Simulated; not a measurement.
SnP, space group Fm-3m, an equation of state with a fit

Computed with the DFT code, driven from Python.

Notebook, run cell by cell (the value of a cell's last expression is shown):

```python
import dft
import numpy as np
from pymatgen.analysis.eos import EOS

XC = "pbe"
VDW = "d3bjatm"
CUTOFF = 500
KMESH = (7, 7, 7)
```

```python
VECTORS = np.array([
    [0.0, 2.77933635, 2.77933635],
    [2.77933635, 0.0, 2.77933635],
    [2.77933635, 2.77933635, 0.0],
])
SITES = [
    ("Sn", (0.5, 0.5, 0.5)),
    ("P", (0.0, 0.0, 0.0)),
]


def on_lattice(cell):
    crystal = dft.Crystal(lattice=dft.Lattice.of(cell))
    for symbol, position in SITES:
        crystal = crystal.atom(symbol, position)
    return crystal
```

```python
volumes, energies = [], []
for scale in np.linspace(0.92, 1.08, 7):
    cell = VECTORS * scale ** (1 / 3)
    setup = (
        on_lattice(cell).calculation()
        .pseudopotentials("paw")
        .occupations(dft.OccupationsMethod.GAUSSIAN)
        .functional(XC, dispersion=VDW)
        .basis(CUTOFF)
        .kpoints(*KMESH)
    )
    summary = setup.run(threads=1, backend="cpu").report
    volumes.append(abs(np.linalg.det(cell)) / len(SITES))
    energies.append(summary["free_energy_ev"] / len(SITES))
    print(f"V = {volumes[-1]:8.4f} A^3/atom  F = {energies[-1]:.5f} eV/atom")
```

    V =  19.7520 A^3/atom  F = -3390.30956 eV/atom
    V =  20.3245 A^3/atom  F = -3390.32555 eV/atom
    V =  20.8970 A^3/atom  F = -3390.33191 eV/atom
    V =  21.4696 A^3/atom  F = -3390.33006 eV/atom
    V =  22.0421 A^3/atom  F = -3390.32125 eV/atom
    V =  22.6146 A^3/atom  F = -3390.30676 eV/atom
    V =  23.1871 A^3/atom  F = -3390.28756 eV/atom

```python
for form in ["birch_murnaghan", "murnaghan", "pourier_tarantola"]:
    fit = EOS(eos_name=form).fit(volumes, energies)
    print(f"{form:18s} V0 {fit.v0:8.4f} A^3/atom  B0 {fit.b0_GPa:7.1f} GPa  B1 {fit.b1:5.2f}")
```

    birch_murnaghan    V0  21.0377 A^3/atom  B0    80.4 GPa  B1  5.51
    murnaghan          V0  21.0364 A^3/atom  B0    80.1 GPa  B1  5.63
    pourier_tarantola  V0  21.0392 A^3/atom  B0    80.7 GPa  B1  5.36

A third-order Birch-Murnaghan fit through the 7 points has its minimum at 21.04 Å³ an atom, 2.0 % below the typed cell, with a bulk modulus of 80 GPa. From that minimum the energy rises by 22.6 meV an atom on the compressed side and 44.6 meV on the expanded side.

Notes:
- Total energies depend on the potentials; only differences at equal settings carry meaning.
- Dispersion corrections can be off by several per cent in the lattices of metals, and by several GPa in the pressure at a fixed cell.
- For a metal this k-point mesh is coarse: on a finer one energies can move by several to tens of meV an atom and pressures by half a GPa or more, differences at one mesh by less.
- This cell is a computed structure, which may not be the phase found in nature.
- Timing: 7.1 s on 1 thread of Arm Neoverse V2, on a shared host, peak memory 0.43 GiB.

(Lines on the test bed's own set-up are left out of the output.)
